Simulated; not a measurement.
## Elastic constants of YZn (Pm-3m), step by step

```xyz
2
Lattice="3.5646 0.0000 0.0000 0.0000 3.5646 0.0000 0.0000 0.0000 3.5646" Properties=species:S:1:pos:R:3 pbc="T T T"
Y     0.0000    0.0000    0.0000
Zn    1.7823    1.7823    1.7823
```

Conventional cell: a = 3.565 Å, b = 3.565 Å, c = 3.565 Å, α = 90.00°, β = 90.00°, γ = 90.00°. Y (atom 1) is surrounded by 8 Zn at 3.09 Å. Zn (atom 2) is surrounded by 8 Y at 3.09 Å.

Unless marked otherwise, the numbers come from r²SCAN, all-electron LAPW, scalar-relativistic. k mesh 12×12×12, strains of ±0.008, Fermi-Dirac smearing of 0.100 eV, basis error target 0.5 meV/atom. The cell was relaxed by PAW under this functional.

The cell is cubic and carries a residual pressure of 0.01 GPa at this level. Each strain component that symmetry leaves independent is applied at ±0.008, the ions relax wherever a strain frees them, and the stress (tension positive, GPa) is read. Shears are engineering strains, γ = 2ε.

```json
{"strain": "xx", "size": "-0.008", "σxx": "-0.8378", "σyy": "-0.3966", "σzz": "-0.3966", "σyz": "0.0000", "σxz": "0.0000", "σxy": "0.0000"}
{"strain": "xx", "size": "+0.008", "σxx": "0.7836", "σyy": "0.3574", "σzz": "0.3574", "σyz": "0.0000", "σxz": "0.0000", "σxy": "0.0000"}
{"strain": "yz", "size": "-0.008", "σxx": "-0.0177", "σyy": "-0.0144", "σzz": "-0.0144", "σyz": "-0.4008", "σxz": "0.0000", "σxy": "0.0000"}
{"strain": "yz", "size": "+0.008", "σxx": "-0.0177", "σyy": "-0.0144", "σzz": "-0.0144", "σyz": "0.4008", "σxz": "0.0000", "σxy": "0.0000"}
```

A central difference gives one constant, for example C11 ≈ (0.7836 − (-0.8378))/(0.016) = 101.3 GPa; the program then imposes the crystal's symmetry on the whole matrix.

Q: What are the independent elastic constants?

A: C11 = 101.3, C12 = 47.1, C44 = 50.1 GPa.

Q: Do they meet the Born conditions?

A: C11 − C12 = 54.2, C11 + 2C12 = 195.6 and C44 = 50.1 GPa must all be positive, so the crystal is elastically stable; that says nothing yet of its phonons.

Q: What moduli does a random aggregate of grains have?

A: B = (C11 + 2C12)/3 = 65.2 GPa. G_V = (C11 − C12 + 3C44)/5 = 40.9 and G_R = 5(C11 − C12)C44/(4C44 + 3(C11 − C12)) = 37.4, so G_H = 39.2 GPa. Then E = 9BG/(3B + G) = 97.9 GPa, ν = (3B − 2G)/(6B + 2G) = 0.250 and B/G = 1.67, on the brittle side of Pugh's 1.75 (a rule of thumb).

Q: With the density of 5.656 g/cm³, how fast does sound travel, and what Debye temperature follows?

A: 

```tsv
direction	slow (m/s)	middle (m/s)	fast (m/s)
[100]	2976	2976	4233
[110]	2189	2976	4688
[111]	2479	2479	4831
```

The mean of v⁻³ over directions and branches gives v_m = 2900 m/s and θ_D = (ħ/k_B) v_m (6π²n)^(1/3) = 305 K, n being atoms per volume. Young's modulus spans 71 to 120 GPa over directions, and the universal anisotropy index is 0.47.

Q: How far do the constants move if PAW replaces LAPW in the same cell?

A: 

| constant | LAPW (GPa) | PAW (GPa) | difference |
| --- | --- | --- | --- |
| C11 | 101.3 | 101.2 | -0.1 |
| C12 | 47.1 | 47.1 | 0.0 |
| C44 | 50.1 | 50.0 | -0.1 |

Q: How do the constants change if the ions are clamped to the homogeneous strain?

A: None moves by more than 0.3 GPa: by symmetry a homogeneous strain puts no force on these sites.

Caveats: responses of metals move with mesh and smearing; the frozen-core PAW files of the compared runs were fitted under PBE, their cores solved anew for this functional.

Time and hardware: 3 timed runs behind this (r2SCAN elastic-constant; inputs of 2 atoms) took 57 s to 3.5 min of wall time each, on one thread of Intel Xeon 6975P-C (Granite Rapids). Launch command: `dft run input.yaml --threads 1 --pin off --max-ram 2560MiB --backend cpu --events-out ev --progress --plain --runs-dir out`. The hosts were shared, so the times are rough. The program was a development build.
